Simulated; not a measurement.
## Pb: the effect of functional

Crystal: Pb.

```xyz
2
Lattice="2.9766 -1.7146 0.0000 2.9766 1.7146 0.0000 -2.0723 0.0000 5.9708" Properties=species:S:1:pos:R:3 pbc="T T T"
Pb    3.9034    0.0000    4.3365
Pb   -0.0225    0.0000    1.6343
```

This isn't the form of Pb at room conditions, which is fcc.

The cell isn't the ideal one: volume scaled by 0.94.

Alike in all runs:

```yaml
Program: an electronic-structure code
Task: single point
Potentials_or_basis: all-electron LAPW, scalar-relativistic
Cutoff: 184 eV (chosen from the basis error)
Basis_error_allowed: 0.001 eV/atom
k_mesh: 9 × 9 × 5
Occupations: fermi-dirac, width 0.05 eV
Spin: no spin polarisation
```

| functional | pressure (GPa) | largest force (eV/Å) |
| --- | --- | --- |
| LDA | -0.7 | 0.07 |
| PBEsol | 0.9 | 0.04 |
| r2SCAN | ? | ? |

Q: What does the run with functional r2SCAN give?

A: Pressure 2.6 GPa; largest force 0.04 eV/Å.

Runs at the PBE level aren't shown here.

Wall times with 2 atoms in the input: LDA single point, 24 s; PBEsol single point, 24 s; r2SCAN single point, 30 s. They ran on one thread of Intel Xeon Platinum 8488C (Sapphire Rapids). This isn't a like-for-like benchmark. The hosts were shared, and the program was a development build.
